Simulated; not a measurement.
**Calculated with an electronic-structure code: CaIn$_{2}$P$_{2}$, settings compared**

input.yaml:

```yaml
crystal:
  lattice:
    - [2.042044, 3.53692, 0.0]
    - [-2.042044, 3.53692, 0.0]
    - [0.0, 0.0, 17.67673]
  atoms:
    - { symbol: Ca, position: [0.0, 0.0, 0.5] }
    - { symbol: Ca, position: [0.0, 0.0, 0.0] }
    - { symbol: In, position: [0.6667, 0.6666, 0.32934] }
    - { symbol: In, position: [0.3334, 0.3333, 0.82934] }
    - { symbol: In, position: [0.6667, 0.6666, 0.17066] }
    - { symbol: In, position: [0.3333, 0.3333, 0.67066] }
    - { symbol: P, position: [0.3333, 0.3334, 0.39679] }
    - { symbol: P, position: [0.6666, 0.6667, 0.89679] }
    - { symbol: P, position: [0.3333, 0.3334, 0.10321] }
    - { symbol: P, position: [0.6667, 0.6667, 0.60321] }
  symmetry: { tolerance: 0.0003 }
kpoints:
  mp_grid: { grid: [5, 5, 1], shift: [0, 0, 0] }
magnetization:
  spin_polarized: false
scf:
  occupations: { method: fermi_dirac }
hamiltonian:
  pseudopotentials: { kind: paw }
  xc: pbe
basis:
  ecutwfc: 420
output:
  forces: true
  stress: true
  eigenvalues: true
```

The command:

```bash
dft run input.yaml --threads 1 --pin off --max-ram 2560MiB --backend cpu --events-out ev --progress --plain --runs-dir out
```

Origin of the cell: a database entry, scaled a little.

The smearing width isn't typed, so it takes its default of 0.1 eV.

Output of this run (shortened):

```
Warning: the atoms were moved onto the symmetric positions of the space group found under crystal.symmetry.tolerance 3.0e-4 (fractional; no operation is sought that the atoms, as they stand i […]
Pseudopotentials: kind: paw
Pseudopotential: Ca, paw, valence charge 10, recommended cutoff 420 eV (normal), Ca.paw
Pseudopotential: In, paw, valence charge 13, recommended cutoff 420 eV (normal), In.paw
Pseudopotential: P, paw, valence charge 5, recommended cutoff 420 eV (normal), P.paw
Functional definition: PBE
  exchange = pbe_x(kappa = kappa, mu = beta*pi^2/3)
  correlation = pbe_c(beta = beta)
Crystal: 10 atoms, lattice volume = 255.342 Å³
Basis set: ecut = 420 eV, 4955 PW (Γ), exchange–correlation on 60×60×240 points (8 copies of the dense FFT grid, shifted against one another)
Bands: 56, of which v1, the nominal top of the filled ones, is band 46 counted from 1 (45 counted from 0)
Symmetry: 24 space group operations
[… 8 lines left out …]
Initial density: superposition of atomic densities (neutral atoms: chi_scale 0, normalization atom), corrected by the library's trained network
Functional: x = pbe(κ = 0.804, μ = 0.219515), c = pbe(β = 0.066725)
SCF iter   1: F=—  HF=-29053.880538 eV  Δρ=2.70e-3  dr2=4.61e-2
SCF iter   2: F=—  HF=-29053.959052 eV  Δρ=4.15e-3  dr2=4.79e-1
SCF iter   3: F=—  HF=-29053.879182 eV  Δρ=9.78e-4  dr2=5.07e-3
SCF iter   4: F=—  HF=-29053.879865 eV  Δρ=4.61e-4  dr2=5.55e-3
SCF iter   5: F=—  HF=-29053.879071 eV  Δρ=1.96e-4  dr2=1.06e-3
SCF iter   6: F=—  HF=-29053.878907 eV  Δρ=6.21e-5  dr2=9.89e-5
SCF iter   7: F=—  HF=-29053.878918 eV  Δρ=7.11e-6  dr2=7.50e-7
SCF iter   8: F=—  HF=-29053.878918 eV  Δρ=3.39e-6  dr2=2.86e-7
SCF iter   9: F=-29053.878918 eV  HF=-29053.878918 eV  Δρ=7.17e-7  dr2=3.57e-9
SCF 1 converged in 9 iterations: F = -29053.878918 eV  dr2 = 3.57e-9
SCF converged after 9 iterations
Free energy (F): -29053.878918 eV
Harris-Foulkes:  -29053.878918 eV  (|F-HF|=1.91e-9)
Internal energy: -29053.870876 eV  (E = F + TS)
E sigma→0 (E₀):  -29053.874897 eV
Entropy (-TS):   -0.008042 eV (-0.804 meV/atom)
Fermi energy:    8.158326 eV
--- Per-component energies (eV) ---
  E_band       = -468.563567
  E_kinetic    = 1805.535484
  E_local      = -6921.872033  (includes V_loc(G=0)·N_el)
  E_nonlocal   = 1730.594896
  E_hartree    = 2636.489257
  E_xc         = -1381.712797
  E_vxc        = -982.734984  (∫ρ·V_xc dr)
  E_paw        = -20613.955545  (= ΣΔE_a)
  E_vpaw       = -1373.064019  (= ΣTr[D̂ρ^β])
  E_aug_tail   = 0.000101  (compensation charges beyond the density's cutoff)
  E_ewald      = -6308.950239
  E_smearing   = -0.008042  (= −TS)
  Σ components = -29053.878918   (vs F -29053.878918, Δ=0.00e0)
--- Forces (eV/Å), atoms counted from 1 ---
  atom   1  Ca     0.000000     0.000000     0.000000
  atom   2  Ca     0.000000     0.000000     0.000000
  atom   3  In    -0.000000    -0.000000     0.118157
[… 2 lines left out …]
  atom   6  In     0.000000     0.000000    -0.118157
  atom   7  P     -0.000000     0.000000     0.086701
  atom   8  P      0.000000    -0.000000     0.086701
  atom   9  P     -0.000000     0.000000    -0.086701
  atom  10  P      0.000000    -0.000000    -0.086701
  max |Σ_I F_I| component: 1.11e-16 eV/Å
--- Stress (GPa, compression-positive) ---
       -0.390874      -0.000000       0.000000
        0.000000      -0.390874       0.000000
        0.000000       0.000000      -0.549763
  P = ⅓ Tr σ = -0.4438 GPa (-4.438 kbar)
```

The same input was run again with these changes:

1. `kpoints.mp_grid.grid` [5, 5, 1] → [2, 2, 1]
2. `scf.algorithm` default → density_mixing
3. `hamiltonian.xc` pbe → lda; `basis.ecutwfc` 420 → "450 eV"
4. `scf.mixing.algorithm` default → anderson; `scf.mixing.beta` default → 0.05; `basis.ecutwfc` 420 → "500 eV"; `kpoints.mp_grid.shift` [0, 0, 0] → [0.5, 0.5, 0.0]

```json
{"run": "base", "end": "converged", "SCF iterations": "9", "P (GPa)": "-0.44", "max force component (eV/Å)": "0.118", "moment (μB)": "–", "ΔE(σ→0) (meV/atom)": "0"}
{"run": "1", "end": "converged", "SCF iterations": "8", "P (GPa)": "1.10", "max force component (eV/Å)": "0.624", "moment (μB)": "–", "ΔE(σ→0) (meV/atom)": "319.53"}
{"run": "2", "end": "converged", "SCF iterations": "9", "P (GPa)": "-0.44", "max force component (eV/Å)": "0.118", "moment (μB)": "–", "ΔE(σ→0) (meV/atom)": "0.00"}
{"run": "3", "end": "converged", "SCF iterations": "8", "P (GPa)": "-4.62", "max force component (eV/Å)": "0.186", "moment (μB)": "–", "ΔE(σ→0) (meV/atom)": "–"}
{"run": "4", "end": "converged", "SCF iterations": "15", "P (GPa)": "-0.47", "max force component (eV/Å)": "0.115", "moment (μB)": "–", "ΔE(σ→0) (meV/atom)": "-9.58"}
```

Energies are compared only where functional, datasets, charge and starting cell are the same.

Not properties of the system: run 1 (too coarse or loose: `kpoints.mp_grid.grid` = [2, 2, 1]).

Caveats of the base run: the k mesh is coarse if the cell is a metal.

Run 4: the k mesh keeps only part of the crystal's symmetry.

The base run took 3 s on 1 thread of Intel(R) Xeon(R) 6975P-C (Granite Rapids), on a shared host, peak memory 0.54 GiB, from the program's own first density.
